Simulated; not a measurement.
## Non-collinear states of GaFe3 (Fm-3m)

```
Ga Fe
1.0
     0.00000    2.89159    2.89159
     2.89159    0.00000    2.89159
     2.89159    2.89159    0.00000
Ga Fe
1 3
Direct
  0.00000 0.00000 0.00000
  0.50000 0.50000 0.50000
  0.75000 0.75000 0.75000
  0.25000 0.25000 0.25000
```

The geometry is a structure from the Materials Project, held fixed and not relaxed.

Settings: PBE, 8×8×8 k mesh, Fermi–Dirac smearing of 0.03 eV. PAW means the program on its default frozen-core files. Site moments are integrated in spheres about the atoms. Start moments (μB): Fe2 2.4, Fe3 2, Fe4 2.

The runs use spinors without spin–orbit coupling, and in-plane angles count from x. Energies count from the run that starts parallel.

| state | ΔF PAW (meV/atom) | largest moment, PAW (μB) | size of M, PAW (μB/cell) | directions kept |
| --- | --- | --- | --- | --- |
| parallel moments on spinors | 0.0 | 2.42 | 6.19 | yes |
| in-plane start at Fe2 0°, Fe3 120°, Fe4 240° | 0.0 | 2.42 | 6.19 | no |
| start Fe2↑ Fe3↑ Fe4↓ on spinors | 0.0 | 2.42 | 6.19 | no |

For the state «start Fe2↑ Fe3↑ Fe4↓ on spinors», by PAW: Site moments (μB): Ga1 (0.00, 0.00, -0.07); Fe2 (0.00, 0.00, 2.42); Fe3 (0.00, 0.00, 2.00); Fe4 (0.00, 0.00, 2.00). Cell moment 6.19 μB.

Energy differences of a meV or two per atom are within the error of mesh and smearing.

The runs typed with the search for lower states off end where their start leads. These are results for the start and cell typed. The real compound can order otherwise, in a larger cell, or not at all, since semilocal functionals at zero temperature often overstate magnetism.

Time and hardware: 3 timed runs behind this (inputs of 4 atoms) took 22 s to 3.5 min of wall time each, on 2 threads of Arm Neoverse V1. Launch command: `dft run input.yaml --threads 2 --pin off --max-ram 6144MiB --backend cpu --events-out ev --progress --plain --runs-dir out`. The hosts were shared, and the program was a development build.
